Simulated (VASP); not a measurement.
# GaAgS2 (I-42d) in VASP: further runs

One crystal, GaAgS2, is run at these levels: PBEsol+D3, PBEsol+D3(BJ), PBEsol+D4, PBE; tasks: relaxation of cell and atoms, single point.

All numbers are computed with VASP 6.6.1; they aren't measurements. Logs are shortened: lines on timing, memory, paths and dates and some standing lists are left out, and cuts for length are marked.

## Step 1: The structure

Symmetry: I-42d, No. 122, tetragonal system. Conventional cell: a = 5.754 Å, b = 5.754 Å, c = 10.295 Å, α = 90.00°, β = 90.00°, γ = 90.00°. Ag (site symmetry -4) is surrounded by 4 S at 2.60 Å. Ga (site symmetry -4) is surrounded by 4 S at 2.24 Å. S (site symmetry 2) is surrounded by 2 Ga at 2.24 Å.

## Step 2: Relaxation of cell and atoms, PBEsol+D3

File INCAR:

```
SYSTEM = GaAgS2
PREC = Accurate ; ENCUT = 600
EDIFF = 1E-6 ; ISMEAR = -1
SIGMA = 0.05 ; LREAL = .FALSE.
LASPH = .TRUE. ; NELM = 60
ALGO = Normal ; ISIF = 3
LWAVE = .FALSE. ; LCHARG = .FALSE.
GGA = PS ; IVDW = 11
IBRION = 2 ; NSW = 60
EDIFFG = -0.01
```

File KPOINTS:

```
regular mesh
0
G
  5 5 5
  0 0 0
```

File POSCAR:

```
GaAgS2
1.0
   -2.8770000000      2.8770000000      5.1475000000
    2.8770000000     -2.8770000000      5.1475000000
    2.8770000000      2.8770000000     -5.1475000000
Ag Ga S
2 2 4
Direct
    0.7500000000      0.2500000000      0.5000000000
    0.0000000000      0.0000000000      0.0000000000
    0.2500000000      0.7500000000      0.5000000000
    0.5000000000      0.5000000000      0.0000000000
    0.1790000000      0.6250000000      0.0540000000
    0.8750000000      0.8210000000      0.4460000000
    0.5710000000      0.1250000000      0.9460000000
    0.3750000000      0.4290000000      0.5540000000
```

Potentials or basis: VASP PAW PBE potentials, release 64 (Ag, Ga_d, S).

Run with:

```bash
$ cat potpaw_PBE.64/Ag/POTCAR potpaw_PBE.64/Ga_d/POTCAR potpaw_PBE.64/S/POTCAR > POTCAR
$ mpirun -np 1 vasp_std > vasp.out
```

OUTCAR:

```text
SYSTEM = GaAgS2
   PREC = Accurate
   ENCUT = 600
   EDIFF = 1E-6
   ISMEAR = -1
   LREAL = .FALSE.
   LASPH = .TRUE.
   NELM = 60
   ISIF = 3
   GGA = PS
   IVDW = 11
   IBRION = 2
   NSW = 60
   EDIFFG = -0.01
 IVDW          = 11

 ion  position               nearest neighbor table
   1  0.750  0.250  0.500-   5 2.60   6 2.60   8 2.60   7 2.60
   2  0.000  0.000  0.000-   8 2.60   5 2.60   7 2.60   6 2.60
   3  0.250  0.750  0.500-   5 2.24   6 2.24   7 2.24   8 2.24
   4  0.500  0.500  0.000-   5 2.24   6 2.24   7 2.24   8 2.24
   5  0.179  0.625  0.054-   3 2.24   4 2.24   2 2.60   1 2.60
   6  0.875  0.821  0.446-   3 2.24   4 2.24   2 2.60   1 2.60
   7  0.571  0.125  0.946-   3 2.24   4 2.24   1 2.60   2 2.60
   8  0.375  0.429  0.554-   3 2.24   4 2.24   1 2.60   2 2.60

  LATTYP: Found a body centered tetragonal cell.
 ALAT       =     5.7540000000
 C/A-ratio  =     1.7891901286

  Lattice vectors:

 A1 = (  -2.8770000000,   2.8770000000,   5.1475000000)
 A2 = (   2.8770000000,  -2.8770000000,   5.1475000000)
 A3 = (   2.8770000000,   2.8770000000,  -5.1475000000)

Analysis of symmetry for initial positions (statically):
=====================================================================
 Subroutine PRICEL returns:
 Original cell was already a primitive cell.

 Routine SETGRP: Setting up the symmetry group for a
 body centered tetragonal supercell.

 Subroutine GETGRP returns: Found  8 space group operations
 (whereof  4 operations were pure point group operations)
 out of a pool of 16 trial point group operations.

The static configuration has the point symmetry S_4 .
 The point group associated with its full space group is D_2d.

Analysis of symmetry for dynamics (positions and initial velocities):
=====================================================================
 Subroutine PRICEL returns:
 Original cell was already a primitive cell.

 Routine SETGRP: Setting up the symmetry group for a
 body centered tetragonal supercell.

 Subroutine GETGRP returns: Found  8 space group operations
 (whereof  4 operations were pure point group operations)
 out of a pool of 16 trial point group operations.

The dynamic configuration has the point symmetry S_4 .
 The point group associated with its full space group is D_2d.

 Subroutine INISYM returns: Found  8 space group operations
 (whereof  4 operations are pure point group operations),
 and found     1 'primitive' translations

----------------------------------------------------------------------------------------

                                     Primitive cell

  volume of cell :     170.4261

[... 92 lines left out ...]
   NELM   =     60;   NELMIN=  2; NELMDL= -5     # of ELM steps
   EDIFF  = 0.1E-05   stopping-criterion for ELM
   LREAL  =      F    real-space projection
   EDIFFG = -.1E-01   stopping-criterion for IOM
   NSW    =     60    number of steps for IOM
   IBRION =      2    ionic relax: 0-MD 1-quasi-New 2-CG
   NFREE  =      1    steps in history (QN), initial steepest desc. (CG)
   ISIF   =      3    stress and relaxation
   ISYM   =      2    0-nonsym 1-usesym 2-fastsym
   POTIM  = 0.5000    time-step for ionic-motion
   TEBEG  =    0.0;   TEEND  =   0.0 temperature during run
   PSTRESS=    0.0 pullay stress
   NELECT =      72.0000    total number of electrons
   NUPDOWN=      -1.0000    fix difference up-down
   EMIN   =  10.00;   EMAX   =-10.00  energy-range for DOS
   EFERMI =   0.00;   METHOD = LEGACY
   ISMEAR =    -1;   SIGMA  =   0.05  broadening in eV -4-tet -1-fermi 0-gaus
   EFERMI_NEDOS =   21; number of points for ismear=-14 and -15
   IALGO  =     38    algorithm
   IMIX   =      4    mixing-type and parameters
     AMIX     =   0.40;   BMIX     =  1.00
     AMIX_MAG =   1.60;   BMIX_MAG =  1.00
  volume/ion in A,a.u.               =      21.30       143.76
  Fermi-wavevector in a.u.,A,eV,Ry     =   1.228401  2.321342 20.530784  1.508970
  Thomas-Fermi vector in A             =   2.363328
   LORBIT       =      0    0 simple, 1 ext, 2 COOP (PROOUT), +10 PAW based schemes
   GGA     = PS    functional components
   LHFCALC =     F    Hartree Fock is set to
   AEXX    =    0.0000 exact exchange contribution
   IVDW    =    11    specifies the selected vdW correction
   LEPSILON=     F    determine dielectric tensor
   LRPA    =     F    only Hartree local field effects (RPA)
 conjugate gradient relaxation of ions
 non-spin polarized calculation
  energy-cutoff  :      600.00
  volume of cell :      170.43
 maximum number of plane-waves:      5721
 NGX is ok and might be reduce to    54
   NGX = 27   NGY = 27   NGZ = 27

--------------------------------------- Ionic step        1  -------------------------------------------

 number of electron      72.0000009 magnetization

 Free energy of the ion-electron system (eV)
  ---------------------------------------------------
  ext. energy  EPLUGINS =         0.00000000
  ---------------------------------------------------
  free energy    TOTEN  =       -34.68986484 eV

  energy without entropy =      -34.68986471  energy(sigma->0) =      -34.68986478

 E-fermi :   4.4665     XC(G=0):  -9.9122

 val. band max:        3.7878929689   @ k =   0.0000   0.0000   0.0000
 cond. band min:       5.0695228894   @ k =   0.0000   0.0000   0.0000
 fundamental gap:      1.2816299206
 Fermi energy:         4.4665178747

 k-point     1 :       0.0000    0.0000    0.0000
  band No.  band energies     occupation
      1     -11.0504      2.00000
      2     -11.0504      2.00000
      3     -11.0457      2.00000
      4     -10.8098      2.00000
      5     -10.7910      2.00000
      6     -10.7910      2.00000
[... 948 lines left out ...]
  FREE ENERGIE OF THE ION-ELECTRON SYSTEM (eV)
  ---------------------------------------------------
  free  energy   TOTEN  =       -36.8562021252 eV

  energy  without entropy=      -36.8562019932  energy(sigma->0) =      -36.85620206

[... ionic steps 4 to 7 ...]

--------------------------------------- Ionic step        8  -------------------------------------------

 number of electron      71.9999991 magnetization

------------------------ aborting loop because EDIFF is reached ----------------------------------------
[... 87 lines left out ...]
--------------------------------------- Ionic step       10  -------------------------------------------

 number of electron      71.9999994 magnetization

 Free energy of the ion-electron system (eV)
  ---------------------------------------------------
  ext. energy  EPLUGINS =         0.00000000
  ---------------------------------------------------
  free energy    TOTEN  =       -34.94613813 eV

  energy without entropy =      -34.94613744  energy(sigma->0) =      -34.94613779

 E-fermi :   5.1343     XC(G=0): -10.1505

 val. band max:        4.5963101586   @ k =   0.0000   0.0000   0.0000
 cond. band min:       5.6465793844   @ k =   0.0000   0.0000   0.0000
 fundamental gap:      1.0502692258
 Fermi energy:         5.1343078941

 k-point     1 :       0.0000    0.0000    0.0000
  band No.  band energies     occupation
      1     -10.5112      2.00000
      2     -10.5112      2.00000
      3     -10.5091      2.00000
      4     -10.2843      2.00000
      5     -10.2655      2.00000
      6     -10.2655      2.00000
[... 856 lines left out ...]
  FREE ENERGIE OF THE ION-ELECTRON SYSTEM (eV)
  ---------------------------------------------------
  free  energy   TOTEN  =       -36.9037044783 eV

  energy  without entropy=      -36.9037037880  energy(sigma->0) =      -36.90370413

 reached required accuracy - stopping structural energy minimisation
```

CONTCAR:

```text
GaAgS2
   1.00000000000000
    -2.7998919326865974    2.7998919326865974    5.1868400689132628
     2.7998919326865974   -2.7998919326865974    5.1868400689132628
     2.7998919326865974    2.7998919326865974   -5.1868400689132628
  Ag              Ga              S
     2     2     4
Direct
     0.7500000000000000    0.2500000000000000    0.5000000000000000
     0.0000000000000000    0.0000000000000000    0.0000000000000000
     0.2500000000000000    0.7500000000000000    0.5000000000000000
     0.5000000000000000    0.5000000000000000    0.0000000000000000
     0.1560477902148492    0.6250000000000000    0.0310477902148492
     0.8750000000000000    0.8439522097851505    0.4689522097851507
     0.5939522097851505    0.1250000000000000    0.9689522097851505
     0.3750000000000000    0.4060477902148493    0.5310477902148495

  0.00000000E+00  0.00000000E+00  0.00000000E+00
  0.00000000E+00  0.00000000E+00  0.00000000E+00
  0.00000000E+00  0.00000000E+00  0.00000000E+00
  0.00000000E+00  0.00000000E+00  0.00000000E+00
  0.00000000E+00  0.00000000E+00  0.00000000E+00
  0.00000000E+00  0.00000000E+00  0.00000000E+00
  0.00000000E+00  0.00000000E+00  0.00000000E+00
  0.00000000E+00  0.00000000E+00  0.00000000E+00
```

It took 14 min on 1 thread of Intel Xeon Platinum 8559C (Emerald Rapids), shared host; peak memory 0.5 GiB.

What came out:

```yaml
Free_energy: -36.9037 eV
Relaxed_volume: 20.33 Å³/atom
Relaxed_cell: a = 6.525 Å, b = 6.525 Å, c = 6.525 Å, α = 129.18°, β = 129.18°, γ = 74.72°
Space_group_after_relaxing_to_0.05_Å: I-42d (No. 122)
Energy_gained_by_relaxing: 45.5 meV/atom
Ionic_steps: 10
Pressure_after_relaxing: 0.0 GPa
Largest_force_after_relaxing: 0.006 eV/Å
Band_gap_on_the_k_mesh: 1.05 eV, direct
Dispersion_energy_per_atom: -0.245 eV
```

Forces in eV/Å, atoms in the order of the input:
```
Ag   0.000  0.000  0.000
Ag   0.000  0.000  0.000
Ga   0.000  0.000  0.000
Ga   0.000  0.000  0.000
S    0.000 -0.006  0.000
S    0.006  0.000  0.000
S    0.000  0.006  0.000
S   -0.006  0.000  0.000
```

Step by step:
| step | energy change (eV) | largest force (eV/Å) | pressure (GPa) | volume (Å³) |
| --- | --- | --- | --- | --- |
| 1 | 0.0000 | 1.1028 | -1.80 | 170.43 |
| 2 | -0.2369 | 0.7624 | -0.17 | 164.59 |
| 3 | -0.3163 | 0.2379 | 2.60 | 158.00 |
| 4 | -0.3201 | 0.3449 | 2.06 | 159.18 |
| 5 | -0.3488 | 0.1733 | -0.84 | 164.16 |
| 6 | -0.3585 | 0.0063 | -0.01 | 162.44 |
| 7 | -0.3600 | 0.0040 | -0.01 | 162.48 |
| 8 | -0.3626 | 0.0003 | -0.01 | 162.56 |
| 9 | -0.3632 | 0.0107 | 0.00 | 162.70 |
| 10 | -0.3638 | 0.0062 | -0.02 | 162.65 |

Final structure:
```
Ag Ga S
1.0
    -2.79989    2.79989    5.18684
     2.79989   -2.79989    5.18684
     2.79989    2.79989   -5.18684
Ag Ga S
2 2 4
Direct
  0.75000 0.25000 0.50000
  0.00000 0.00000 0.00000
  0.25000 0.75000 0.50000
  0.50000 0.50000 0.00000
  0.15605 0.62500 0.03105
  0.87500 0.84395 0.46895
  0.59395 0.12500 0.96895
  0.37500 0.40605 0.53105
```

Caveat: the PAW data sets were made with another functional, which shifts forces and pressure a little. A hybrid or GW would open this gap; PBEsol tends to underestimate it.

## Step 3: Relaxation of cell and atoms, PBEsol+D3(BJ)

INCAR: that of step 2 with these lines changed.

```diff
@@ -7,3 +7,3 @@
 LWAVE = .FALSE. ; LCHARG = .FALSE.
-GGA = PS ; IVDW = 11
+GGA = PS ; IVDW = 12
 IBRION = 2 ; NSW = 60
```

KPOINTS is that of step 2.

POSCAR is that of step 2.

Potentials or basis: VASP PAW PBE potentials, release 64 (Ag, Ga_d, S).

Run with:

```bash
$ cat potpaw_PBE.64/Ag/POTCAR potpaw_PBE.64/Ga_d/POTCAR potpaw_PBE.64/S/POTCAR > POTCAR
$ mpirun -np 1 vasp_std > vasp.out
```

Run time: 18 min. Hardware: 1 thread of Intel Xeon Platinum 8559C (Emerald Rapids), shared host; peak memory 0.51 GiB.

Results (log left out):

```yaml
Free_energy: -37.3078 eV
Relaxed_volume: 20.30 Å³/atom
Relaxed_cell: a = 6.518 Å, b = 6.518 Å, c = 6.518 Å, α = 129.10°, β = 129.10°, γ = 74.85°
Space_group_after_relaxing_to_0.05_Å: I-42d (No. 122)
Energy_gained_by_relaxing: 45.8 meV/atom
Ionic_steps: 10
Pressure_after_relaxing: 0.1 GPa
Largest_force_after_relaxing: 0.010 eV/Å
Band_gap_on_the_k_mesh: 1.05 eV, direct
Dispersion_energy_per_atom: -0.296 eV
```

Forces in eV/Å, atoms in the order of the input:
```
Ag   0.000  0.000  0.000
Ag   0.000  0.000  0.000
Ga   0.000  0.000  0.000
Ga   0.000  0.000  0.000
S    0.000  0.010  0.000
S   -0.010  0.000  0.000
S    0.000 -0.010  0.000
S    0.010  0.000  0.000
```

The path:
```
step  energy change (eV)  largest force (eV/Å)  pressure (GPa)  volume (Å³)
   1              0.0000                1.1141           -1.79       170.43
   2             -0.2405                0.7614           -0.24       164.62
   3             -0.3206                0.1924            2.60       157.74
   4             -0.3263                0.3273            1.97       159.17
   5             -0.3534                0.1535           -0.78       164.09
   6             -0.3617                0.0025           -0.02       162.44
   7             -0.3630                0.0035           -0.01       162.44
   8             -0.3651                0.0066            0.02       162.44
   9             -0.3656                0.0123            0.09       162.41
  10             -0.3660                0.0100            0.05       162.42
```

Final structure:
```
Ag Ga S
1.0
    -2.80093    2.80093    5.17584
     2.80093   -2.80093    5.17584
     2.80093    2.80093   -5.17584
Ag Ga S
2 2 4
Cartesian
  0.0000 2.8009 2.5879
  0.0000 0.0000 0.0000
  2.8009 0.0000 2.5879
  0.0000 0.0000 5.1758
  1.4005 -1.2282 3.8819
  1.2282 1.4005 6.4698
  1.4005 4.0292 -1.2940
  1.5727 1.4005 1.2940
```

Levels at points of the mesh, in eV from the valence-band top:
```csv
k point,band 32,band 33,band 34,band 35,band 36,band 37,band 38,band 39,band 40,band 41
"(0.00, 0.00, 0.00)",-2.08,-1.94,-0.27,-0.27,0.00,1.05,2.51,3.36,4.81,4.83
```

Caveat: the PAW data sets were made with another functional, which shifts forces and pressure a little.

## Step 4: Relaxation of cell and atoms, PBEsol+D4

INCAR: that of step 3 with these lines changed.

```diff
@@ -7,3 +7,3 @@
 LWAVE = .FALSE. ; LCHARG = .FALSE.
-GGA = PS ; IVDW = 12
+GGA = PS ; IVDW = 13
 IBRION = 2 ; NSW = 60
```

KPOINTS is that of step 3.

POSCAR is that of step 3.

Run with:

```bash
$ cat potpaw_PBE.64/Ag/POTCAR potpaw_PBE.64/Ga_d/POTCAR potpaw_PBE.64/S/POTCAR > POTCAR
$ mpirun -np 1 vasp_std > vasp.out
```

Run time: 23 min. Hardware: 1 thread of Intel Xeon Platinum 8559C (Emerald Rapids), shared host; peak memory 0.52 GiB.

It converged, with:

| Quantity | Value |
| --- | --- |
| Free energy | -36.7844 eV |
| Relaxed volume | 20.49 Å³/atom |
| Relaxed cell | a = 6.540 Å, b = 6.540 Å, c = 6.540 Å, α = 129.15°, β = 129.15°, γ = 74.77° |
| Space group after relaxing (to 0.05 Å) | I-42d (No. 122) |
| Energy gained by relaxing | 42.5 meV/atom |
| Ionic steps | 13 |
| Pressure after relaxing | 0.0 GPa |
| Band gap on the k mesh | 1.02 eV, direct |
| Dispersion energy per atom | -0.228 eV |

Step by step:
| step | energy change (eV) | largest force (eV/Å) | pressure (GPa) | volume (Å³) |
| --- | --- | --- | --- | --- |
| 1 | 0.0000 | 1.1141 | -1.24 | 170.43 |
| 2 | -0.2199 | 0.7164 | -0.49 | 166.38 |
| 3 | -0.3148 | 0.0696 | 1.78 | 160.07 |
| 4 | -0.3247 | 0.1499 | 1.13 | 161.65 |
| 5 | -0.3249 | 0.1266 | 1.18 | 161.48 |
| 6 | -0.3310 | 0.0837 | -0.77 | 165.32 |
| 7 | -0.3357 | 0.0026 | -0.04 | 163.75 |
| 8 | -0.3357 | 0.0037 | -0.07 | 163.80 |
| 9 | -0.3373 | 0.0079 | -0.05 | 163.79 |
| 10 | -0.3392 | 0.0146 | -0.02 | 163.76 |
| 11 | -0.3401 | 0.0280 | 0.05 | 163.70 |
| 12 | -0.3402 | 0.0241 | 0.03 | 163.72 |
| 13 | -0.3403 | 0.0002 | -0.04 | 163.90 |

Final structure:
```
CELL_PARAMETERS angstrom
-2.80793 2.80793 5.19686
2.80793 -2.80793 5.19686
2.80793 2.80793 -5.19686
ATOMIC_POSITIONS crystal
Ag 0.75000 0.25000 0.50000
Ag 0.00000 0.00000 0.00000
Ga 0.25000 0.75000 0.50000
Ga 0.50000 0.50000 0.00000
S 0.15617 0.62500 0.03117
S 0.87500 0.84383 0.46883
S 0.59383 0.12500 0.96883
S 0.37500 0.40617 0.53117
```

Levels at points of the mesh, in eV from the valence-band top:
```tsv
k point	band 33	band 34	band 35	band 36	band 37	band 38	band 39	band 40
(0.00, 0.00, 0.00)	-1.91	-0.27	-0.27	0.00	1.02	2.54	3.38	4.77
```

Caveat: the PAW data sets were made with another functional, which shifts forces and pressure a little. Expect the measured gap to be larger: semilocal functionals such as PBEsol lack the derivative discontinuity.

(Continued in part 2 of 2.)
